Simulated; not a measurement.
# TiRu: straining the crystal, a stretch of c alone

One table from this session's results is given with a row withheld; the runs are named, their logs left out.

Method: DFT r2SCAN, scalar-relativistic, plane waves, PAW.

2 further runs of the same task are left out: 2 set aside as unsound or not needed.

## Starting point

It takes space group Pm-3m (No. 221, cubic). The conventional cell has a = 3.066 Å, b = 3.066 Å, c = 3.066 Å, α = 90.00°, β = 90.00°, γ = 90.00°. Ti (site symmetry m-3m) has 8 Ru at 2.66 Å as nearest neighbours. Ru (site symmetry m-3m) has 8 Ti at 2.66 Å as nearest neighbours.

Coordinates:

```
CELL_PARAMETERS angstrom
3.06614 0.00000 0.00000
0.00000 3.06614 0.00000
0.00000 0.00000 3.06614
ATOMIC_POSITIONS crystal
Ti 0.50000 0.50000 0.50000
Ru 0.00000 0.00000 0.00000
```

It is the result of an earlier relaxation at this level (volume 14.41 Å³/atom; gap on the mesh: none (metal)).

Set-up of the first run:

input.yaml

```yaml
crystal:
  lattice:
    - [3.0661356687, 0.0, 0.0]
    - [0.0, 3.0661356687, 0.0]
    - [0.0, 0.0, 3.0661356687]
  atoms:
    - { symbol: Ti, position: [0.5, 0.5, 0.5] }
    - { symbol: Ru, position: [0.0, 0.0, 0.0] }
basis:
  ecutwfc: 500
kpoints:
  mp_grid: { grid: [14, 14, 14] }
hamiltonian:
  xc: r2scan
scf:
  occupations: { method: gaussian, width: 0.1 }
output:
  forces: true
  stress: true
  eigenvalues: true
```

Among the steps run: Zero strain; At -1.0 %; Strain +1.0 %; Strain -2.0 %; At +2.0 %; The cell strained by -3.0 %; The cell strained by +3.0 %.

One table of the session follows, with a row left open; its other results are not shown here.

Lengths are those of the vectors of the cell that was run; stresses in GPa:

```
strain (%)  ΔE (meV/atom)  c (Å)
      -3.0           19.6  2.974
      -2.0            8.5  3.005
      -1.0            2.1  3.035
      +0.0            0.0  3.066
      +1.0            2.0  3.097
      +2.0              ?      ?
      +3.0           17.1  3.158
```

**Question.** Estimate the row for strain (%) = +2.0.

Worked estimate for «ΔE (meV/atom)». A straight line through the neighbours (1.0, 2.0) and (3.0, 17.1) gives 2.0 + (17.1 − 2.0) × (2.0 − 1.0) / (3.0 − 1.0) = 9.6; a parabola fitted to 3 rows on both sides gives 7.7.

**Answer.** ΔE (meV/atom): 7.8; c (Å): 3.127. In «ΔE (meV/atom)» the line misses by +1.8 and the parabola by -0.1.

ΔE is over the unstrained cell. Stress in GPa, positive in compression, on the Cartesian axes of the input. 

Wall time of the runs with 2 atoms in the input: r2SCAN single point (6 runs), 6 to 9.9 s each on one thread (processor not recorded); r2SCAN cell relaxation, 31 s on one thread of Arm Neoverse V1. Launch command of the longest: `dft run input.yaml --threads 1 --pin off --max-ram 2560MiB --backend cpu --events-out ev --progress --plain --runs-dir out`. Each time covers all that its run computed. Some hosts were shared, and the program was a development build.
